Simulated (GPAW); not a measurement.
MnGe in GPAW: the effect of starting spin order

Crystal: MnGe.

```
Ge Mn
1.0
     4.72500    0.00000    0.00000
     0.00000    4.72500    0.00000
     0.00000    0.00000    4.72500
Ge Mn
4 4
Direct
  0.15764 0.15764 0.15764
  0.65764 0.34236 0.84236
  0.84236 0.65764 0.34236
  0.34236 0.84236 0.65764
  0.86289 0.86289 0.86289
  0.36289 0.63711 0.13711
  0.13711 0.36289 0.63711
  0.63711 0.13711 0.36289
```

The cell is a database's computed one.

Alike in all runs:

```yaml
Program: GPAW 26.7.0
Task: single point
Functional: PBEsol
Potentials_or_basis: PAW data sets generated in the run's folder for this functional
Cutoff: 600 eV
Basis: pw
k_mesh: 6 × 6 × 6
Occupations: fermi-dirac, width 0.05 eV
```

Problem. One run gave: energy over the lowest run 73.2 meV/atom; pressure -11.9 GPa; largest force 0.34 eV/Å; final net moment 0.00 μB; final largest site moment 0.00 μB. Which starting spin order did it use?
A. fm
B. nm
C. fm  larger moments

Solution. B.

```csv
starting spin order,spin,starting moments,energy over the lowest run (meV/atom),pressure (GPa),largest force (eV/Å),final net moment (μB),final largest site moment (μB)
nm,no spin polarisation,-,73.2,-11.9,0.34,0.00,0.00
fm,"collinear spin, ferromagnetic start","[0.0, 0.0, 0.0, 0.0, 4.0, 4.0, 4.0, 4.0] μB",0.0,-3.7,0.07,7.60,1.99
fm  larger moments,"collinear spin, ferromagnetic start","[0.0, 0.0, 0.0, 0.0, 5.5, 5.5, 5.5, 5.5] μB",0.0,-3.7,0.07,7.60,1.99
```

Run times: 3 timed runs behind this (PBEsol single point; inputs of 8 atoms) needed 2.3 to 5.5 min of wall time each, on one thread of AMD EPYC 9R45 (Zen 5). The hosts were shared, so the times are rough.
